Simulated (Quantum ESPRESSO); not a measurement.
MnAu under changes of volume

One of the cells (16.827 Å³/atom); the others are scaled copies at fixed shape and fractional positions:

```
CELL_PARAMETERS angstrom
3.18872 0.00000 0.00000
0.00000 3.18872 0.00000
0.00000 0.00000 3.30986
ATOMIC_POSITIONS crystal
Au 0.00000 0.00000 0.00000
Mn 0.50000 0.50000 0.50000
```

The cell comes from a database or a generator and needn't be the stable form of this composition.

```yaml
Program: Quantum ESPRESSO 7.5
Functional: LDA
Potentials_or_basis: GBRV 1.5 LDA
Cutoff: 612 eV
Density_cutoff: 4898 eV
k_mesh: 8 × 8 × 8
Occupations: fermi-dirac, width 0.05 eV
Spin: collinear spin, ferromagnetic start
Starting_moments: "[0.0, 4.0] μB"
```

```tsv
volume (Å³/atom)	energy over the lowest point (meV/atom)	pressure (GPa)	moment (μB per cell)
15.818	0.00	-7.7	3.89
16.154	18.35	-10.0	3.92
16.491	41.21	-12.0	3.97
16.827	67.61	-13.5	4.03
17.164	?	?	?
17.500	128.86	-16.0	4.12
17.837	163.31	-17.2	4.16
```

**Question.** What does the run at 17.164 Å³/atom give?

**Answer.** Energy over the lowest point 96.92 meV/atom; pressure -14.8 GPa; moment 4.08 μB per cell.

Worked out: A Birch-Murnaghan fit of order 3 (a polynomial in V^(-2/3)) to the other rows has no minimum within the range. It gives 96.97 meV/atom at 17.164 Å³/atom, against the run's 96.92, and -dE/dV = -14.7 GPa, against -14.8. A parabola through the other rows of the moment, of slope 0.14 μB per Å³/atom there, gives 4.07 μB, against the run's 4.08.

Energies are extrapolated to zero smearing.

Timing: 7 timed runs behind this (LDA single point; inputs of 2 atoms) needed 25 to 35 s of wall time each (median 29 s), on 2 MPI ranks of Intel Xeon Platinum 8488C (Sapphire Rapids). Launch command: `OMP_NUM_THREADS=1 mpirun -n 2 pw.x -nk 2 -in pw.in > pw.out`. The hosts were shared with other jobs, which can slow a run.
